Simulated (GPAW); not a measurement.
The system is SiMo3.

```
Mo Si
1.0
     4.88900    0.00000    0.00000
     0.00000    4.88900    0.00000
     0.00000    0.00000    4.88900
Mo Si
6 2
Direct
  0.00000 0.50000 0.25000
  0.00000 0.50000 0.75000
  0.50000 0.25000 0.00000
  0.75000 0.00000 0.50000
  0.50000 0.75000 0.00000
  0.25000 0.00000 0.50000
  0.50000 0.50000 0.50000
  0.00000 0.00000 0.00000
```

- Program: GPAW 26.7.0
- Task: relaxation of cell and atoms
- Functional: PBEsol
- Dispersion: D3
- Potentials or basis: PAW data sets generated in the run's folder for this functional
- Cutoff: 600 eV
- Basis: pw
- k mesh: 4 × 4 × 4
- Occupations: fermi-dirac, width 0.05 eV
- Spin: no spin polarisation

At the start: pressure -9.8 GPa; volume 14.61 Å³/atom.

Task: Where does the relaxation end?

Result: Over 4 steps the energy falls by 16.7 meV/atom and the volume is 14.07 Å³/atom (-3.7 %); space group Pm-3n (No. 223, to 0.05 Å).

The path:
| step | energy change (eV) | largest force (eV/Å) | pressure (GPa) | volume (Å³) |
| --- | --- | --- | --- | --- |
| 1 | 0.0000 | 0.0001 | -9.81 | 116.86 |
| 2 | -0.0316 | 0.0002 | -8.65 | 116.30 |
| 3 | -0.1335 | 0.0005 | 0.42 | 112.35 |
| 4 | -0.1337 | 0.0003 | -0.02 | 112.52 |

Final structure:
```yaml
crystal:
  lattice:
    - [4.82776, 0.00000, 0.00000]
    - [0.00000, 4.82776, 0.00000]
    - [0.00000, 0.00000, 4.82776]
  atoms:
    - { symbol: Mo, position: [0.00000, 0.50000, 0.25000] }
    - { symbol: Mo, position: [0.00000, 0.50000, 0.75000] }
    - { symbol: Mo, position: [0.50000, 0.25000, 0.00000] }
    - { symbol: Mo, position: [0.75000, 0.00000, 0.50000] }
    - { symbol: Mo, position: [0.50000, 0.75000, 0.00000] }
    - { symbol: Mo, position: [0.25000, 0.00000, 0.50000] }
    - { symbol: Si, position: [0.50000, 0.50000, 0.50000] }
    - { symbol: Si, position: [0.00000, 0.00000, 0.00000] }
```

Caveat: the real-space grid changes only in steps as the cell moves; pairwise dispersion overbinds metals, which lowers pressure and volume.

Cost: the PBEsol+D3 cell relaxation behind this (8 atoms in its input) needed 2.5 min on one thread of AMD EPYC 7R43 (Zen 3). The host was shared with other jobs, which can slow a run.
